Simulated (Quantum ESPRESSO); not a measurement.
TlBr under changes of volume

One of the cells (31.522 Å³/atom); the others are scaled copies at fixed shape and fractional positions:

```
Tl Br
1.0
     3.98000    0.00000    0.00000
     0.00000    3.98000    0.00000
     0.00000    0.00000    3.98000
Tl Br
1 1
Direct
  0.00000 0.00000 0.00000
  0.50000 0.50000 0.50000
```

```yaml
Program: Quantum ESPRESSO 7.5
Functional: LDA
Potentials_or_basis: PseudoDojo 0.4.1 SR LDA standard
Cutoff: 844 eV
Density_cutoff: 3374 eV
k_mesh: 7 × 7 × 7
Occupations: fermi-dirac, width 0.05 eV
Spin: no spin polarisation
```

```csv
volume (Å³/atom),energy over the lowest point (meV/atom),pressure (GPa),gap on the mesh (eV)
29.631,0.00,-1.4,2.06
30.262,6.61,-2.0,2.09
30.892,?,?,?
31.522,25.30,-2.8,2.14
32.153,36.91,-3.1,2.16
32.783,49.76,-3.4,2.18
33.414,63.68,-3.7,2.21
```

What does the run at 30.892 Å³/atom give?

Energy over the lowest point 15.12 meV/atom; pressure -2.4 GPa; gap on the mesh 2.11 eV.

Worked out: A Birch-Murnaghan fit of order 3 (a polynomial in V^(-2/3)) to the other rows has no minimum within the range. It gives 15.13 meV/atom at 30.892 Å³/atom, against the run's 15.12, and -dE/dV = -2.4 GPa, against -2.4. A straight line through the other rows of the gap, of slope 1.21 eV per unit of ln V (its deformation potential), gives 2.11 eV, against the run's 2.11.

Energies are extrapolated to zero smearing.

Caveats: spin-orbit coupling is left out, which as a rule narrows the gap of such compounds by several tenths of an eV; an odd mesh through Γ misses points on the zone boundary, where band edges often lie.

Run times: 7 timed runs behind this (LDA single point; inputs of 2 atoms) needed 8.7 to 9.7 s of wall time each (median 9.2 s), on one thread of AMD EPYC 9R14 (Zen 4). Launch command: `OMP_NUM_THREADS=1 pw.x -in pw.in > pw.out`. The hosts were shared with other jobs, which can slow a run.
